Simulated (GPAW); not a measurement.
Write an ASE script for GPAW 26.7.0 that does the following.

```
Task                : equation of state
Functional          : M06-L
Dispersion          : D3
Potentials or basis : GPAW PAW data sets (gpaw-data 1.2.1)
Cutoff              : 600 eV
Basis               : pw
k mesh              : 6 × 6 × 6
Occupations         : fermi-dirac, width 0.05 eV
Spin                : no spin polarisation
Maxiter             : 150
Eos scales          : [0.94, 0.96, 0.98, 1.0, 1.02, 1.04, 1.06]
```

Crystal: InP.

```xyz
2
Lattice="0.0000 2.9305 2.9305 2.9305 0.0000 2.9305 2.9305 2.9305 0.0000" Properties=species:S:1:pos:R:3 pbc="T T T"
In    0.0000    0.0000    0.0000
P     1.4652    1.4652    1.4652
```

The input as run:

run.py

```python
from ase.calculators.mixing import SumCalculator
from ase.eos import EquationOfState
from ase.io import Trajectory
from ase.spacegroup import crystal
from ase.units import GPa
from dftd3.ase import DFTD3
from gpaw import GPAW, PW

# In 4a
# P 4c
atoms = crystal(['In', 'P'],
                basis=[[0.0, 0.0, 0.0],
                       [0.25, 0.25, 0.25]],
                spacegroup=216, setting=1,  # F-43m
                cellpar=[5.861, 5.861, 5.861, 90.0, 90.0, 90.0],
                primitive_cell=True)

traj = Trajectory('eos.traj', 'w')
volumes, energies = [], []
for x in [0.94, 0.96, 0.98, 1.0, 1.02, 1.04, 1.06]:
    a = atoms.copy()
    a.set_cell(atoms.cell * x**(1 / 3), scale_atoms=True)
    calc = GPAW(mode=PW(600),
                xc='M06-L',
                kpts={'size': (6, 6, 6), 'gamma': True},
                occupations={'name': 'fermi-dirac', 'width': 0.05},
                nbands=18,
                convergence={'density': 1e-05, 'energy': 1e-05},
                maxiter=150,
                txt=f'eos-{x:.2f}.txt')
    a.calc = SumCalculator([calc, DFTD3(method='m06l', damping='d3zero')])
    energies.append(a.get_potential_energy())
    volumes.append(a.get_volume())
    p = -a.get_stress()[:3].mean() / GPa
    calc.write(f'eos-{x:.2f}.gpw')
    traj.write(a)
    print(f'{x:.2f} {volumes[-1]:10.4f} A^3 {energies[-1]:14.6f} eV {p:9.3f} GPa', flush=True)

v0, e0, B = EquationOfState(volumes, energies, eos='birchmurnaghan').fit()
print(f'V0 = {v0:.4f} A^3, E0 = {e0:.6f} eV, B0 = {B / GPa:.2f} GPa')
```

Potentials or basis: GPAW PAW data sets (gpaw-data 1.2.1), pw.

Run with:

```bash
$ OMP_NUM_THREADS=1 python run.py
```

Results of the run:

```yaml
Equilibrium_volume: "25.63 Å³/atom (rough: see the caveat)"
Bulk_modulus: 67 GPa (rough)
```

Caveat: the PAW data sets were made with another functional, which shifts forces and pressure a little.

It took 8.2 min on 1 thread of Arm Neoverse V1 (shared host), peak memory 0.81 GiB.
